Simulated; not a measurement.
**YAu: one atom moved over a plane**

Theory: DFT PBEsol, scalar-relativistic, plane waves, PAW. Cutoff 420 eV, Γ-centred 14×14×14 k-points, Gaussian smearing of 0.15 eV. Spin–orbit coupling is left out, which can shift energies with elements as heavy as these. No spin polarisation. Energies are free energies at this smearing, counted from the undisturbed cell; pressure is positive in compression.

Zero of the scan (as given, not relaxed at this level; it stands at -0.6 GPa, and it needn't be the usual structure):

```
Y Au
1.0
     3.55900    0.00000    0.00000
     0.00000    3.55900    0.00000
     0.00000    0.00000    3.55900
Y Au
1 1
Direct
  0.50000 0.50000 0.50000
  0.00000 0.00000 0.00000
```

Atom 1 (Y) is moved by p along (0.707, 0.707, 0.000) and q along (0.000, 0.000, 1.000) (Å), all else fixed. Points are written (p, q).

Energy above the undisturbed cell in eV/cell (a dash: not computed):

```
 p \ q  -0.450  -0.225  0.000  0.225  0.450
-0.450    0.78    0.41   0.29   0.41   0.78
-0.225    0.37    0.13   0.06   0.13   0.37
 0.000    0.25    0.06   0.00   0.06   0.25
 0.225    0.37    0.13   0.06   0.13   0.37
 0.450    0.78    0.41   0.29   0.41   0.78
```

Pressure in GPa:

| p \ q | -0.450 | -0.225 | 0.000 | 0.225 | 0.450 |
| --- | --- | --- | --- | --- | --- |
| -0.450 | 10.7 | 6.1 | 4.5 | 6.1 | 10.7 |
| -0.225 | 5.6 | 1.9 | 0.6 | 1.9 | 5.6 |
| 0.000 | 4.0 | 0.6 | -0.6 | 0.6 | 4.0 |
| 0.225 | 5.6 | 1.9 | 0.6 | 1.9 | 5.6 |
| 0.450 | 10.7 | 6.1 | 4.5 | 6.1 | 10.7 |

Cost: 9 of the runs behind this (PBEsol single point; inputs of 2 atoms) took 6.7 to 75 s of wall time each (median 31 s), on one thread of Arm Neoverse V1. Launch command: `dft run input.yaml --threads 1 --pin off --max-ram 2560MiB --backend cpu --events-out ev --progress --plain --runs-dir out`. The hosts were shared, and the program was a development build.
